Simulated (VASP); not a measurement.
# LiMoO2 (R-3m) in VASP: further runs

One crystal, LiMoO2, is run at these levels: PBE; tasks: single point.

Program: VASP 6.6.1. These are calculated values, not measurements. Logs are shortened: lines on timing, memory, paths and dates and some standing lists are left out, and cuts for length are marked.

**1. Starting point**

Symmetry: R-3m, No. 166, trigonal system. The conventional cell has a = 2.769 Å, b = 2.769 Å, c = 16.050 Å, α = 90.00°, β = 90.00°, γ = 120.00°. Around Mo (site symmetry -3m) lie 6 O at 2.12 Å. O (site symmetry 3m) is surrounded by 3 Li at 2.05 Å and 3 Mo at 2.12 Å. Li (site symmetry -3m) has 6 O at 2.05 Å as nearest neighbours.

The cell comes from a database or a generator and needn't be the stable form of this composition.

**2. Single point, PBE**

INCAR

```
PREC = Accurate ; ENCUT = 500
EDIFF = 1E-7 ; ISMEAR = 0
SIGMA = 0.02 ; LREAL = F
LASPH = T ; NELM = 60
ALGO = Normal ; ISIF = 2
LWAVE = F ; LCHARG = F
GGA = PE
```

KPOINTS

```
regular mesh
0
Gamma
  5 5 5
```

POSCAR

```
LiMoO2
1.0
    1.3846350788      0.7994194355      5.3498341490
   -1.3846350788      0.7994194355      5.3498341490
    0.0000000000     -1.5988388710      5.3498341490
Mo O Li
1 2 1
Direct
    0.0000000000      0.0000000000      0.0000000000
    0.7536067900      0.7536067900      0.7536067900
    0.2463932100      0.2463932100      0.2463932100
    0.5000000000      0.5000000000      0.5000000000
```

Potentials or basis: VASP PAW PBE potentials, release 64 (Mo_sv_GW, O_GW, Li_GW).

Run with:

```bash
$ cat potpaw_PBE.64/Mo_sv_GW/POTCAR potpaw_PBE.64/O_GW/POTCAR potpaw_PBE.64/Li_GW/POTCAR > POTCAR
$ mpirun -np 1 vasp_std > vasp.out
```

OUTCAR:

```text
PREC = Accurate
   ENCUT = 500
   EDIFF = 1E-7
   ISMEAR = 0
   LREAL = F
   LASPH = T
   NELM = 60
   ISIF = 2
   GGA = PE

 ion  position               nearest neighbor table
   1  0.000  0.000  0.000-   2 2.12   2 2.12   3 2.12   3 2.12   2 2.12   3 2.12
   2  0.754  0.754  0.754-   4 2.05   4 2.05   4 2.05   1 2.12   1 2.12   1 2.12
   3  0.246  0.246  0.246-   4 2.05   4 2.05   4 2.05   1 2.12   1 2.12   1 2.12
   4  0.500  0.500  0.500-   3 2.05   3 2.05   2 2.05   2 2.05   3 2.05   2 2.05

  LATTYP: Found a trigonal (rhomboedric) cell.
 ALAT       =     5.5836378068
 COS(alpha) =     0.8770110264

  Lattice vectors:

 A1 = (   1.3846350788,   0.7994194355,   5.3498341490)
 A2 = (  -1.3846350788,   0.7994194355,   5.3498341490)
 A3 = (   0.0000000000,  -1.5988388710,   5.3498341490)

Analysis of symmetry for initial positions (statically):
=====================================================================
 Subroutine PRICEL returns:
 Original cell was already a primitive cell.

 Routine SETGRP: Setting up the symmetry group for a
 trigonal (rhombohedral) supercell.

 Subroutine GETGRP returns: Found 12 space group operations
 (whereof 12 operations were pure point group operations)
 out of a pool of 12 trial point group operations.

The static configuration has the point symmetry D_3d.

Analysis of symmetry for dynamics (positions and initial velocities):
=====================================================================
 Subroutine PRICEL returns:
 Original cell was already a primitive cell.

 Routine SETGRP: Setting up the symmetry group for a
 trigonal (rhombohedral) supercell.

 Subroutine GETGRP returns: Found 12 space group operations
 (whereof 12 operations were pure point group operations)
 out of a pool of 12 trial point group operations.

The dynamic configuration has the point symmetry D_3d.

 Subroutine INISYM returns: Found 12 space group operations
 (whereof 12 operations are pure point group operations),
 and found     1 'primitive' translations

----------------------------------------------------------------------------------------

                                     Primitive cell

  volume of cell :      35.5305

  direct lattice vectors                    reciprocal lattice vectors
     1.384635079  0.799419436  5.349834149     0.361105975  0.208484632  0.062307227
    -1.384635079  0.799419436  5.349834149    -0.361105975  0.208484632  0.062307227
     0.000000000 -1.598838871  5.349834149     0.000000000 -0.416969264  0.062307227

  length of vectors
     5.583637807  5.583637807  5.583637807     0.421598811  0.421598811  0.421598811

  position of ions in fractional coordinates (direct lattice)
     0.000000000  0.000000000  0.000000000
     0.753606790  0.753606790  0.753606790
     0.246393210  0.246393210  0.246393210
     0.500000000  0.500000000  0.500000000

  ion indices of the primitive-cell ions
   primitive index   ion index
                 1           1
                 2           2
                 3           3
                 4           4

----------------------------------------------------------------------------------------

 KPOINTS: regular mesh

Automatic generation of k-mesh.
 Grid dimensions read from file:
 generate k-points for:    5    5    5

 Generating k-lattice:

  Cartesian coordinates                     Fractional coordinates (reciprocal lattice)
     0.072221195  0.041696926  0.012461445     0.200000000  0.000000000  0.000000000
    -0.072221195  0.041696926  0.012461445     0.000000000  0.200000000  0.000000000
     0.000000000 -0.083393853  0.012461445     0.000000000  0.000000000  0.200000000

  Length of vectors
     0.084319762  0.084319762  0.084319762

  Shift w.r.t. Gamma in fractional coordinates (k-lattice)
     0.000000000  0.000000000  0.000000000

 Subroutine IBZKPT returns following result:
 ===========================================

 Found     19 irreducible k-points:

 Following reciprocal coordinates:
            Coordinates               Weight
  0.000000  0.000000  0.000000      1.000000
  0.200000  0.000000 -0.000000      6.000000
  0.400000  0.000000 -0.000000      6.000000
  0.200000  0.200000 -0.000000      6.000000
  0.400000  0.200000 -0.000000     12.000000
 -0.400000  0.200000  0.000000     12.000000
[... 11 lines left out ...]
  0.400000  0.400000  0.400000      2.000000
 -0.400000  0.400000  0.400000      6.000000
   k-points           NKPTS =     19   k-points in BZ     NKDIM =     19   number of bands    NBANDS=     17
   number of dos      NEDOS =    301   number of ions     NIONS =      4
   total plane-waves  NPLWV =  74088
   dimension x,y,z NGX =    42 NGY =   42 NGZ =   42
   dimension x,y,z NGXF=    84 NGYF=   84 NGZF=   84
   ions per type =               1   2   1
   NGX,Y,Z   is equivalent  to a cutoff of  12.50, 12.50, 12.50 a.u.
   NGXF,Y,Z  is equivalent  to a cutoff of  25.01, 25.01, 25.01 a.u.
 SYSTEM =  unknown system
   PREC   = accura    normal or accurate (medium, high low for compatibility)
   ISTART =      0    job   : 0-new  1-cont  2-samecut
   ICHARG =      2    charge: 1-file 2-atom 10-const
   ISPIN  =      1    spin polarized calculation?
   LNONCOLLINEAR =      F non collinear calculations
   LSORBIT =      F    spin-orbit coupling
   LASPH  =      T    aspherical Exc in radial PAW
   ENCUT  =  500.0 eV  36.75 Ry    6.06 a.u.  10.18 10.18 10.18*2*pi/ulx,y,z
   NELM   =     60;   NELMIN=  2; NELMDL= -5     # of ELM steps
   EDIFF  = 0.1E-06   stopping-criterion for ELM
   LREAL  =      F    real-space projection
   EDIFFG = 0.1E-05   stopping-criterion for IOM
   NSW    =      0    number of steps for IOM
   IBRION =     -1    ionic relax: 0-MD 1-quasi-New 2-CG
   NFREE  =      0    steps in history (QN), initial steepest desc. (CG)
   ISIF   =      2    stress and relaxation
   ISYM   =      2    0-nonsym 1-usesym 2-fastsym
   POTIM  = 0.5000    time-step for ionic-motion
   TEBEG  =    0.0;   TEEND  =   0.0 temperature during run
   PSTRESS=    0.0 pullay stress
   NELECT =      27.0000    total number of electrons
   NUPDOWN=      -1.0000    fix difference up-down
   EMIN   =  10.00;   EMAX   =-10.00  energy-range for DOS
   EFERMI =   0.00;   METHOD = LEGACY
   ISMEAR =     0;   SIGMA  =   0.02  broadening in eV -4-tet -1-fermi 0-gaus
   EFERMI_NEDOS =   21; number of points for ismear=-14 and -15
   IALGO  =     38    algorithm
   IMIX   =      4    mixing-type and parameters
     AMIX     =   0.40;   BMIX     =  1.00
     AMIX_MAG =   1.60;   BMIX_MAG =  1.00
  volume/ion in A,a.u.               =       8.88        59.94
  Fermi-wavevector in a.u.,A,eV,Ry     =   1.493925  2.823109 30.365657  2.231813
  Thomas-Fermi vector in A             =   2.606264
   LORBIT       =      0    0 simple, 1 ext, 2 COOP (PROOUT), +10 PAW based schemes
   GGA     = PE    functional components
   LHFCALC =     F    Hartree Fock is set to
   AEXX    =    0.0000 exact exchange contribution
   IVDW    =     0    specifies the selected vdW correction
   LEPSILON=     F    determine dielectric tensor
   LRPA    =     F    only Hartree local field effects (RPA)
 non-spin polarized calculation
 Gauss-broadening in eV      SIGMA  =   0.02
  energy-cutoff  :      500.00
  volume of cell :       35.53
 maximum number of plane-waves:       911
 NGX is ok and might be reduce to    42
   NGX = 21   NGY = 21   NGZ = 21

 number of electron      27.0000004 magnetization

 Free energy of the ion-electron system (eV)
  ---------------------------------------------------
  ext. energy  EPLUGINS =         0.00000000
  ---------------------------------------------------
  free energy    TOTEN  =       -31.09907809 eV

  energy without entropy =      -31.09861911  energy(sigma->0) =      -31.09884860

 E-fermi :   7.5001     XC(G=0): -12.1108

 val. band max:        7.4907765646   @ k =   0.4000   0.2000   0.2000
 cond. band min:       7.5357719498   @ k =  -0.4000   0.4000   0.4000
 fundamental gap:      0.0449953852
 Fermi energy:         7.5000595738

 k-point     1 :       0.0000    0.0000    0.0000
  band No.  band energies     occupation
      1     -54.5092      2.00000
      2     -28.6874      2.00000
      3     -27.9507      2.00000
      4     -27.9507      2.00000
      5     -12.7391      2.00000
      6     -11.5921      2.00000
[... 9 lines left out ...]
     16      10.4277      0.00000
     17      10.4277      0.00000

 k-point     2 :       0.2000    0.0000   -0.0000
  band No.  band energies     occupation
      1     -54.4401      2.00000
      2     -28.5827      2.00000
      3     -28.4304      2.00000
      4     -28.0538      2.00000
      5     -12.2728      2.00000
      6     -11.6209      2.00000
[... 9 lines left out ...]
     16      10.3647      0.00000
     17      10.7060      0.00000

 k-point     3 :       0.4000    0.0000   -0.0000
  band No.  band energies     occupation
      1     -54.3264      2.00000
      2     -29.1585      2.00000
      3     -28.4050      2.00000
      4     -28.2173      2.00000
      5     -11.9732      2.00000
      6     -11.1638      2.00000
[... 9 lines left out ...]
     16      10.8795      0.00000
     17      11.1385      0.00000

 k-point     4 :       0.2000    0.2000   -0.0000
  band No.  band energies     occupation
      1     -54.4401      2.00000
      2     -28.5828      2.00000
      3     -28.4302      2.00000
      4     -28.0540      2.00000
      5     -12.2383      2.00000
      6     -11.6598      2.00000
[... 9 lines left out ...]
     16      10.4481      0.00000
     17      10.6938      0.00000
[... 243 lines left out ...]
      1     -54.3264      2.00000
      2     -29.1588      2.00000
      3     -28.4055      2.00000
      4     -28.2174      2.00000
      5     -11.9040      2.00000
      6     -11.2376      2.00000
[... 9 lines left out ...]
     16      11.1949      0.00000
     17      11.3603      0.00000

 k-point    18 :       0.4000    0.4000    0.4000
  band No.  band energies     occupation
      1     -54.5092      2.00000
      2     -28.6875      2.00000
      3     -27.9505      2.00000
      4     -27.9505      2.00000
      5     -12.5711      2.00000
      6     -11.8004      2.00000
[... 9 lines left out ...]
     16      10.4136      0.00000
     17      10.4136      0.00000

 k-point    19 :      -0.4000    0.4000    0.4000
  band No.  band energies     occupation
      1     -54.4401      2.00000
      2     -28.5830      2.00000
      3     -28.4301      2.00000
      4     -28.0539      2.00000
      5     -12.0923      2.00000
      6     -11.8124      2.00000
[... 9 lines left out ...]
     16      10.1225      0.00000
     17      10.8088      0.00000

------------------------ aborting loop because EDIFF is reached ----------------------------------------

  FORCE on cell =-STRESS in cart. coord.  units (eV):
  Direction    XX          YY          ZZ          XY          YZ          ZX
  --------------------------------------------------------------------------------------
  -------------------------------------------------------------------------------------
  Total        0.5193992      0.5193992      0.9952635      0.0000000     -0.0000000      0.0000000
  in kB       23.4212613     23.4212613     44.8794033      0.0000000     -0.0000000      0.0000000
  external PRESSURE =      30.5739753 kB  Pullay stress =       0.0000000 kB

 VOLUME and BASIS-vectors are now :
 -----------------------------------------------------------------------------
  energy-cutoff  :      500.00
  volume of cell :       35.53
      direct lattice vectors                 reciprocal lattice vectors
     1.384635079  0.799419436  5.349834149     0.361105975  0.208484632  0.062307227
    -1.384635079  0.799419436  5.349834149    -0.361105975  0.208484632  0.062307227
     0.000000000 -1.598838871  5.349834149     0.000000000 -0.416969264  0.062307227

 POSITION                                       TOTAL-FORCE (eV/Angst)
 -----------------------------------------------------------------------------------
      0.00000      0.00000      0.00000         0.000000     -0.000000      0.000000
      0.00000      0.00000     12.09501         0.000000      0.000000      0.049535
      0.00000      0.00000      3.95449         0.000000     -0.000000     -0.049535
      0.00000      0.00000      8.02475        -0.000000     -0.000000      0.000000
 -----------------------------------------------------------------------------------
    total drift:                               -0.000000     -0.000000      0.000000

  FREE ENERGIE OF THE ION-ELECTRON SYSTEM (eV)
  ---------------------------------------------------
  free  energy   TOTEN  =       -31.0990780907 eV

  energy  without entropy=      -31.0986191058  energy(sigma->0) =      -31.09884860
```

Wall time 36 s (1 thread of Intel Xeon 6975P-C (Granite Rapids), shared host); peak memory 0.27 GiB.

Results:

- Free energy: -31.0991 eV
- Pressure: 3.1 GPa
- Largest force: 0.050 eV/Å
- Band gap on the k mesh: none (metal or under the smearing width)

Forces in eV/Å, atoms in the order of the input:
```
Mo   0.000  0.000  0.000
O    0.000  0.000  0.050
O    0.000  0.000 -0.050
Li   0.000  0.000  0.000
```

Caveat: the k mesh is coarse (spacing up to 0.53 Å⁻¹), so the values aren't converged; the cutoff is under 1.25 times the usual one of these potentials, so pressure, stress and relaxed cells hold a basis-set (Pulay) error; an odd number of electrons without spin polarisation forces a metal; a magnetic or distorted state may lie lower.

**3. Single point, PBE**

INCAR

```
SYSTEM = LiMoO2
ALGO = Normal
EDIFF = 1E-6
ENCUT = 500
GGA = PE
ISIF = 2
ISMEAR = 0
LASPH = .TRUE.
LCHARG = .TRUE.
LELF = .TRUE.
LREAL = .FALSE.
LVHAR = .TRUE.
LWAVE = .FALSE.
NELM = 60
PREC = Accurate
SIGMA = 0.02
```

KPOINTS

```
k-points
0
G
  6 6 6
  0 0 0
```

POSCAR is that of step 2.

Potentials or basis: VASP PAW PBE potentials, release 64 (Mo_sv_GW, O_GW, Li_GW).

Run with:

```bash
$ cat potpaw_PBE.64/Mo_sv_GW/POTCAR potpaw_PBE.64/O_GW/POTCAR potpaw_PBE.64/Li_GW/POTCAR > POTCAR
$ mpirun -np 1 vasp_std > vasp.out
```

Wall time 60 s (1 thread of Intel Xeon Platinum 8559C (Emerald Rapids), shared host); peak memory 0.28 GiB.

It converged, with:

| Item | Value |
| --- | --- |
| Free energy | -30.9910 eV |
| Pressure | 3.9 GPa |
| Largest force | 0.089 eV/Å |
| Band gap on the k mesh | none (metal or under the smearing width) |

Forces on the atoms (eV/Å):
```
Mo   0.000  0.000  0.000
O    0.000  0.000  0.089
O    0.000  0.000 -0.089
Li   0.000  0.000  0.000
```

Stress tensor (GPa, compression positive):
```
3.37 0.00 0.00
0.00 3.37 0.00
0.00 0.00 4.81
```

Levels at points of the mesh, in eV from the Fermi level:
| k point | band 11 | band 12 | band 13 | band 14 | band 15 | band 16 |
| --- | --- | --- | --- | --- | --- | --- |
| (0.00, 0.00, 0.00) | -3.02 | -3.02 | -1.96 | -0.66 | -0.66 | 2.64 |
| (0.50, 0.00, 0.00) | -4.38 | -3.60 | -2.97 | 2.57 | 2.64 | 3.11 |
| (0.50, 0.50, 0.00) | -4.83 | -3.90 | -3.28 | 2.60 | 2.64 | 3.71 |
| (0.50, 0.50, 0.50) | -3.10 | -3.10 | -1.27 | -0.62 | -0.62 | 2.63 |

Caveat: the k mesh is coarse (spacing up to 0.44 Å⁻¹), so the values aren't converged; the cutoff is under 1.25 times the usual one of these potentials, so pressure, stress and relaxed cells hold a basis-set (Pulay) error; an odd number of electrons without spin polarisation forces a metal; a magnetic or distorted state may lie lower.
